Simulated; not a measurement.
# MoN2 (C2/m): further runs, part 2 of 2

Earlier steps stand in the parts before.

### 3 Relaxation of cell and atoms, BLYP

Contents of input.yaml:

```yaml
crystal:
  lattice:
    - [5.364707, -1.869004, 0.0]
    - [5.364707, 1.869004, 0.0]
    - [-1.585762, 0.0, 3.873205]
  atoms:
    - { symbol: Mo, position: [0.616846, 0.616846, 0.307843] }
    - { symbol: Mo, position: [0.383154, 0.383154, 0.692157] }
    - { symbol: "N", position: [0.584995, 0.584995, 0.844912] }
    - { symbol: "N", position: [0.415005, 0.415005, 0.155088] }
    - { symbol: "N", position: [0.833405, 0.833405, 0.55653] }
    - { symbol: "N", position: [0.166595, 0.166595, 0.44347] }
hamiltonian:
  xc: blyp
  pseudopotentials: { kind: paw }
kpoints:
  mp_grid: { grid: [8, 8, 7] }
scf:
  occupations: { method: fermi_dirac, width: 0.05 }
output:
  forces: true
  stress: true
  eigenvalues: true
relax:
  f_tol: 0.01
  max_steps: 40
  cell: { stress_tol: 0.05 }
```

Potentials or basis: built-in PAW.

Started as:

```sh
> dft run input.yaml --threads 2 --pin off --max-ram 5632MiB --backend cpu --events-out ev --progress --plain --runs-dir out
```

Log:

```text
Warning: RAYON_NUM_THREADS=2 ignored (pool sized by the plan → 2); use --threads N
Engine: dft, x86_64-unknown-linux-gnu
Pseudopotentials: kind: paw
Pseudopotential: Mo, paw, valence charge 14, recommended cutoff 420 eV (normal), Mo.paw
Pseudopotential: N, paw, valence charge 5, recommended cutoff 420 eV (normal), N.paw
Functional definition: BLYP
  parameter beta = 0.0042
  parameter a = 0.04918
  parameter b = 0.132
  parameter c = 0.2533
  parameter d = 0.349
  exchange = b88_x(beta = beta)
  correlation = lyp_c(a = a, b = b, c = c, d = d)
Crystal: 6 atoms, lattice volume = 77.671 Å³
[... 213 lines left out ...]
--- Forces (eV/Å), atoms counted from 1 ---
  atom   1  Mo     0.00126223     0.00000000    -0.00159610
  atom   2  Mo    -0.00126223    -0.00000000     0.00159610
  atom   3  N      0.00006781    -0.00000000     0.00128404
  atom   4  N     -0.00006781     0.00000000    -0.00128404
  atom   5  N     -0.00133725    -0.00000000     0.00004826
  atom   6  N      0.00133725     0.00000000    -0.00004826
  max |Σ_I F_I| component: 2.24e-19 eV/Å
--- Stress (GPa, compression-positive) ---
        0.003556       0.000000       0.006370
        0.000000      -0.012508       0.000000
        0.006369       0.000000      -0.007582
  P = ⅓ Tr σ = -0.0055 GPa (-0.055 kbar)
--- Band table (eV; the first three rows and the last of 129) ---
  k-point 0: bands = ["-52.1040", "-52.0538", "-26.5269", "-26.1594", "-26.0969", "-26.0681", "-26.0481", "-25.9950", "-4.9536", "-3.7421", "-3.5137", "-3.1394", "4.1509", "4.9774", "5.4568", "5.9746", "6.5720", "6.8252", "7.5402", "7.9651", "8.3275", "8.8321", "8.8421", "9.4898", "9.5352", "11.5398", "12.0045", "12.5955", "13.7284", "13.7769"]
  k-point 1: bands = ["-52.1019", "-52.0558", "-26.5129", "-26.1660", "-26.1005", "-26.0776", "-26.0381", "-26.0067", "-4.8489", "-3.6693", "-3.4910", "-3.1356", "4.1955", "4.8550", "5.1793", "5.7913", "6.7617", "6.8333", "7.4490", "7.5477", "8.2695", "8.6914", "8.9165", "9.4951", "9.7650", "11.4397", "11.7818", "12.5159", "13.5319", "13.9727"]
  k-point 2: bands = ["-52.0962", "-52.0612", "-26.4778", "-26.1800", "-26.1153", "-26.0896", "-26.0308", "-26.0250", "-4.6024", "-3.5146", "-3.4250", "-3.1206", "4.2015", "4.6405", "4.8856", "5.6224", "6.0519", "6.9207", "6.9848", "7.2696", "8.2892", "8.6525", "8.9274", "9.3931", "10.3350", "10.8547", "12.2935", "12.5284", "13.2780", "14.2276"]
  k-point 128: bands = ["-52.1011", "-52.0561", "-26.5339", "-26.2045", "-26.0727", "-26.0646", "-26.0413", "-26.0096", "-4.4211", "-3.4609", "-3.2565", "-3.1355", "4.1900", "4.6716", "4.9915", "4.9993", "5.6698", "6.2173", "6.8974", "6.9695", "8.3497", "9.0046", "9.0276", "9.2416", "10.4109", "10.8341", "12.4668", "12.8423", "13.5257", "14.1157"]
--- Relaxed structure (13 steps of the walk, 13 accepted, 2 SCFs on fresh bases) ---
  F+E_penalty+E_count = -11480.08079866 eV   max|allowed force component| = 1.596e-3 eV/Å   (the final SCF, on the basis selected at the relaxed cell)
  cell:  # Å, volume = 79.7981 Å³
    - [5.407561992472506, -1.8972751544267572, 0.06281127436524439]
    - [5.407561992472506, 1.8972751544267572, 0.06281127436524439]
    - [-1.5530811614463473, 0.0, 3.8708970679687824]
  atoms:
    - { symbol: Mo, position: [0.6198669479180877, 0.6198669479180877, 0.3012267805107322] }
    - { symbol: Mo, position: [0.38013305208191206, 0.38013305208191206, 0.6987732194892677] }
    - { symbol: N, position: [0.5806556250919499, 0.5806556250919499, 0.8355885127526131] }
    - { symbol: N, position: [0.41934437490805004, 0.41934437490805004, 0.1644114872473865] }
    - { symbol: N, position: [0.827839583980612, 0.827839583980612, 0.5941354452483326] }
    - { symbol: N, position: [0.1721604160193878, 0.1721604160193878, 0.40586455475166716] }
```

Wall time 51 s (2 threads of AMD EPYC 9R45 (Zen 5), shared host); peak memory 0.57 GiB.

What came out:

- Free energy: -11480.0808 eV
- Relaxed volume: 13.30 Å³/atom
- Relaxed cell: a = 5.731 Å, b = 5.731 Å, c = 4.171 Å, α = 109.95°, β = 109.95°, γ = 38.67°
- Space group after relaxing (to 0.05 Å): C2/m (No. 12)
- Energy gained by relaxing: 12.1 meV/atom
- Ionic steps: 15
- Pressure after relaxing: 0.0 GPa
- Band gap on the k mesh: none (metal or under the smearing width)

Forces on the atoms (eV/Å):
```
Mo   0.001  0.000 -0.002
Mo  -0.001  0.000  0.002
N    0.000  0.000  0.001
N    0.000  0.000 -0.001
N   -0.001  0.000  0.000
N    0.001  0.000  0.000
```

Step by step:
```tsv
step	energy change (eV)	largest force (eV/Å)	volume (Å³)
1	0.0000	0.2206	77.67
2	-0.0277	0.3608	80.01
3	-0.0421	0.2097	80.39
4	-0.0519	0.2022	80.51
5	-0.0575	0.1933	79.56
6	-0.0609	0.0742	80.02
7	-0.0615	0.0519	80.01
8	-0.0629	0.0263	79.85
9	-0.0633	0.0086	79.77
10	-0.0635	0.0092	79.71
11	-0.0634	0.0009	79.73
12	-0.0723	0.0012	79.73
13	-0.0720	0.0071	79.82
14	-0.0721	0.0020	79.80
15	-0.0723	0.0020	79.80
```

Final structure:
```yaml
crystal:
  lattice:
    - [5.40756, -1.89728, 0.06281]
    - [5.40756, 1.89728, 0.06281]
    - [-1.55308, 0.00000, 3.87090]
  atoms:
    - { symbol: Mo, position: [0.61987, 0.61987, 0.30123] }
    - { symbol: Mo, position: [0.38013, 0.38013, 0.69877] }
    - { symbol: N, position: [0.58066, 0.58066, 0.83559] }
    - { symbol: N, position: [0.41934, 0.41934, 0.16441] }
    - { symbol: N, position: [0.82784, 0.82784, 0.59414] }
    - { symbol: N, position: [0.17216, 0.17216, 0.40586] }
```

Caveat: the plane-wave basis is chosen anew once the cell has moved, so the energies of steps on either side of that aren't comparable; the pressure holds a Pulay correction of +0.5 GPa for the finite cutoff; the PAW data sets come from PBE, with cores solved anew for the run's functional, which leaves a small shift of forces and pressure.

### 4 Relaxation of cell and atoms, r2SCAN

input.yaml, as its differences from that of step 3:

```diff
@@ -13,3 +13,3 @@
 hamiltonian:
-  xc: blyp
+  xc: r2scan
   pseudopotentials: { kind: paw }
```

Potentials or basis: built-in PAW.

Started as:

```sh
> dft run input.yaml --threads 2 --pin off --max-ram 5632MiB --backend cpu --events-out ev --progress --plain --runs-dir out
```

Log:

```text
Warning: RAYON_NUM_THREADS=2 ignored (pool sized by the plan → 2); use --threads N
Engine: dft, x86_64-unknown-linux-gnu
Pseudopotentials: kind: paw
Pseudopotential: Mo, paw, valence charge 14, recommended cutoff 500 eV (meta_gga), Mo.paw
Pseudopotential: N, paw, valence charge 5, recommended cutoff 500 eV (meta_gga), N.paw
Functional definition: r2SCAN
  parameter k0 = 0.174
  parameter k1 = 0.065
  parameter a1 = 4.9479
  exchange = r2scan_x(k0 = k0, k1 = k1, a1 = a1)
  correlation = r2scan_c
Crystal: 6 atoms, lattice volume = 77.671 Å³
Basis set: ecut = 500 eV, 1987 PW (Γ), exchange–correlation on 180×180×128 points (64 copies of the dense FFT grid, shifted against one another)
Bands: 30, of which v1, the nominal top of the filled ones, is band 24 counted from 1 (23 counted from 0)
Symmetry: 4 space group operations
Space group: C2/m (ITA 12), of the structure as read, at distance tolerance 4.3e-5 Å
k-points: 129 of 448
Non-local potential: Mo, projectors of the file, l = 0: 3, l = 1: 2, l = 2: 2, l = 3: 1
Non-local potential: N, projectors of the file, l = 0: 2, l = 1: 2, l = 2: 1
PAW form: soft (Blöchl's): semilocal exchange-correlation on the pseudo side does not see the compensation charge
PAW frozen core: Mo, regenerated for the run's functional (the file was generated under x = pbe(κ = 0.804, μ = 0.2195149727645171), c = pbe(β = 0.06672455060314922))
PAW frozen core: N, regenerated for the run's functional (the file was generated under x = pbe(κ = 0.804, μ = 0.2195149727645171), c = pbe(β = 0.06672455060314922))
PAW one-centre angular grid: Mo, 590 points (default); XC on 160 Gauss nodes
PAW one-centre angular grid: N, 302 points (default); XC on 160 Gauss nodes
Initial density: superposition of atomic densities (neutral atoms: chi_scale 0, normalization atom), corrected by the library's trained network
Initial wavefunctions: pseudopotential atomic-orbital guess
Functional: x = r2scan, c = r2scan; τ floored in thin density (d = 2e-4 eV/Å³)
SCF iter   1: F=—  HF=-11474.638479 eV  |F-HF|=—  |Δ(HF+E_count)|=         —  Δρ=3.37e-2  dr2=1.26e0  dr2_τ=6.34e-1  ethr=1.77e-3  ⟨swp⟩=6.0  Hψ=15865  notcnv=0
[... 141 lines left out ...]
  E_kinetic    = 1393.992045
  E_local      = -3521.979452  (includes V_loc(G=0)·N_el)
  E_nonlocal   = 460.980148
  E_hartree    = 1206.075214
  E_xc         = -591.753747
  E_vxc        = -845.006038  (∫ρ·V_xc dr)
  E_paw        = -6945.859797  (= ΣΔE_a)
  E_vpaw       = -361.965721  (= ΣTr[D̂ρ^β])
  E_aug_tail   = 0.000083  (compensation charges beyond the density's cutoff)
  E_vtau       = 53.205839  (kinetic-family band-sum trace: ∫τ·v_τ [+ j·A + Jᵃ·Aᵃ] dr)
  E_ewald      = -3475.507984
  E_core_change = -0.560666  (= ΣΔE_core)
  E_smearing   = -0.007519  (= −TS)
  E_closure    = -0.000000  (closes the sum)
  Σ components = -11474.621675   (vs F -11474.621675, Δ=0.00e0)
--- Forces (eV/Å), atoms counted from 1 ---
  atom   1  Mo     0.00604798     0.00000000     0.00316321
  atom   2  Mo    -0.00604798    -0.00000000    -0.00316321
  atom   3  N     -0.00159419    -0.00000000     0.00022180
  atom   4  N      0.00159419     0.00000000    -0.00022180
  atom   5  N      0.00057333    -0.00000000     0.00040610
  atom   6  N     -0.00057333     0.00000000    -0.00040610
  max |Σ_I F_I| component: 4.88e-19 eV/Å
--- Stress (GPa, compression-positive) ---
       -0.002751       0.000000      -0.007089
        0.000000      -0.018840       0.000000
       -0.007088       0.000000       0.019543
  P = ⅓ Tr σ = -0.0007 GPa (-0.007 kbar)
--- Band table (eV; the first three rows and the last of 129) ---
  k-point 0: bands = ["-53.6042", "-53.5363", "-27.3848", "-26.9556", "-26.9008", "-26.8654", "-26.8380", "-26.7293", "-5.8073", "-4.5587", "-4.2075", "-3.8922", "4.0025", "4.9540", "5.4510", "6.0373", "6.7244", "7.1385", "7.6801", "8.2913", "8.6589", "9.1967", "9.2269", "9.8281", "9.9416", "12.0785", "12.6877", "13.4201", "14.6635", "14.6912"]
  k-point 1: bands = ["-53.6012", "-53.5392", "-27.3678", "-26.9706", "-26.8981", "-26.8766", "-26.8260", "-26.7465", "-5.6874", "-4.4609", "-4.1755", "-3.8794", "4.0540", "4.8167", "5.1371", "5.8070", "6.9091", "7.0973", "7.5819", "7.7997", "8.6314", "8.9999", "9.2791", "9.8255", "10.2625", "12.0784", "12.3781", "13.3139", "14.4455", "14.9060"]
  k-point 2: bands = ["-53.5931", "-53.5469", "-27.3252", "-26.9980", "-26.9017", "-26.8911", "-26.8098", "-26.7863", "-5.4105", "-4.2652", "-4.0778", "-3.8220", "4.0445", "4.5736", "4.7935", "5.5888", "6.0265", "6.9819", "7.2085", "7.5326", "8.5429", "8.9836", "9.2282", "9.6935", "10.9695", "11.5509", "13.0277", "13.3464", "14.1526", "15.1877"]
  k-point 128: bands = ["-53.5990", "-53.5405", "-27.3994", "-27.0355", "-26.8717", "-26.8446", "-26.8284", "-26.7462", "-5.1803", "-4.1431", "-3.9948", "-3.7394", "3.9609", "4.5056", "4.8297", "4.9957", "5.5272", "6.2800", "6.9696", "7.2441", "8.6025", "9.3341", "9.4185", "9.5781", "11.1234", "11.4724", "13.2946", "13.6887", "14.4473", "15.0669"]
--- Relaxed structure (10 steps of the walk, 10 accepted, 1 SCFs on fresh bases) ---
  F+E_penalty+E_count = -11474.62167481 eV   max|allowed force component| = 6.048e-3 eV/Å   (the final SCF, on the basis selected at the relaxed cell)
  cell:  # Å, volume = 75.0511 Å³
    - [5.2353775699956815, -1.8713892997381962, 0.10224224457701836]
    - [5.2353775699956815, 1.8713892997381962, 0.10224224457701836]
    - [-1.4737165763655986, 0.0, 3.801361856128952]
  atoms:
    - { symbol: Mo, position: [0.6195044329963653, 0.6195044329963653, 0.30205077670673064] }
    - { symbol: Mo, position: [0.38049556700363457, 0.38049556700363457, 0.6979492232932696] }
    - { symbol: N, position: [0.5826891411343234, 0.5826891411343234, 0.8322294604222319] }
    - { symbol: N, position: [0.4173108588656765, 0.4173108588656765, 0.1677705395777679] }
    - { symbol: N, position: [0.8282893586105009, 0.8282893586105009, 0.5990486855355681] }
    - { symbol: N, position: [0.17171064138949918, 0.17171064138949918, 0.40095131446443205] }
```

It took 85 s on 2 threads of AMD EPYC 9R45 (Zen 5), shared host; peak memory 0.91 GiB.

What came out:

| Quantity | Value |
| --- | --- |
| Free energy | -11474.6217 eV |
| Relaxed volume | 12.51 Å³/atom |
| Relaxed cell | a = 5.561 Å, b = 5.561 Å, c = 4.077 Å, α = 108.86°, β = 108.86°, γ = 39.33° |
| Space group after relaxing (to 0.05 Å) | C2/m (No. 12) |
| Energy gained by relaxing | 19.3 meV/atom |
| Ionic steps | 11 |
| Pressure after relaxing | 0.0 GPa |
| Largest force after relaxing | 0.007 eV/Å |
| Band gap on the k mesh | none (metal or under the smearing width) |

Forces in eV/Å, atoms in the order of the input:
```
Mo   0.006  0.000  0.003
Mo  -0.006  0.000 -0.003
N   -0.002  0.000  0.000
N    0.002  0.000  0.000
N    0.001  0.000  0.000
N   -0.001  0.000  0.000
```

Step by step:
| step | energy change (eV) | largest force (eV/Å) | volume (Å³) |
| --- | --- | --- | --- |
| 1 | 0.0000 | 0.7898 | 77.67 |
| 2 | -0.0826 | 0.1823 | 74.89 |
| 3 | -0.0912 | 0.1089 | 74.96 |
| 4 | -0.1025 | 0.2661 | 75.36 |
| 5 | -0.1085 | 0.1156 | 75.36 |
| 6 | -0.1129 | 0.1051 | 75.36 |
| 7 | -0.1146 | 0.0670 | 75.00 |
| 8 | -0.1165 | 0.0348 | 75.00 |
| 9 | -0.1166 | 0.0219 | 75.13 |
| 10 | -0.1167 | 0.0070 | 75.05 |
| 11 | -0.1155 | 0.0068 | 75.05 |

Final structure:
```cif
data_structure
_symmetry_space_group_name_H-M 'P 1'
_symmetry_Int_Tables_number 1
_cell_length_a 5.5607
_cell_length_b 5.5607
_cell_length_c 4.0770
_cell_angle_alpha 108.855
_cell_angle_beta 108.855
_cell_angle_gamma 39.332
_cell_volume 75.05
loop_
_atom_site_label
_atom_site_type_symbol
_atom_site_fract_x
_atom_site_fract_y
_atom_site_fract_z
_atom_site_occupancy
Mo1 Mo 0.61950 0.61950 0.30205 1
Mo2 Mo 0.38050 0.38050 0.69795 1
N1 N 0.58269 0.58269 0.83223 1
N2 N 0.41731 0.41731 0.16777 1
N3 N 0.82829 0.82829 0.59905 1
N4 N 0.17171 0.17171 0.40095 1
```

Levels at points of the mesh, in eV from the Fermi level:
| k point | band 21 | band 22 | band 23 | band 24 | band 25 | band 26 | band 27 | band 28 |
| --- | --- | --- | --- | --- | --- | --- | --- | --- |
| (0.00, 0.00, 0.00) | -1.65 | -1.11 | -1.08 | -0.48 | -0.37 | 1.77 | 2.38 | 3.11 |
| (0.00, -0.50, 0.00) | -2.37 | -1.49 | -1.43 | -0.97 | 1.52 | 1.70 | 2.24 | 2.54 |
| (-0.50, -0.50, 0.00) | -1.71 | -1.48 | -1.30 | -0.26 | -0.13 | 1.49 | 3.01 | 3.07 |

Caveat: the plane-wave basis is chosen anew once the cell has moved, so the energies of steps on either side of that aren't comparable; the PAW data sets come from PBE, with cores solved anew for the run's functional, which leaves a small shift of forces and pressure.

### 5 Overview

```csv
level,cutoff (eV),gap on the mesh (eV),pressure (GPa),relaxed volume (Å³/atom)
revPBE,420,none,0.0,13.03
BLYP,420,none,0.0,13.30
r2SCAN,500,none,0.0,12.51
```

Alike in all rows: task relaxation of cell and atoms; potentials or basis built-in PAW; no spin polarisation; cell relaxed; k mesh 8 × 8 × 7; smearing fermi-dirac 0.05 eV.

Caveats: the plane-wave basis is chosen anew once the cell has moved, so the energies of steps on either side of that aren't comparable; the PAW data sets come from PBE, with cores solved anew for the run's functional, which leaves a small shift of forces and pressure.

Absolute energies hang on the potentials; compare differences alone.
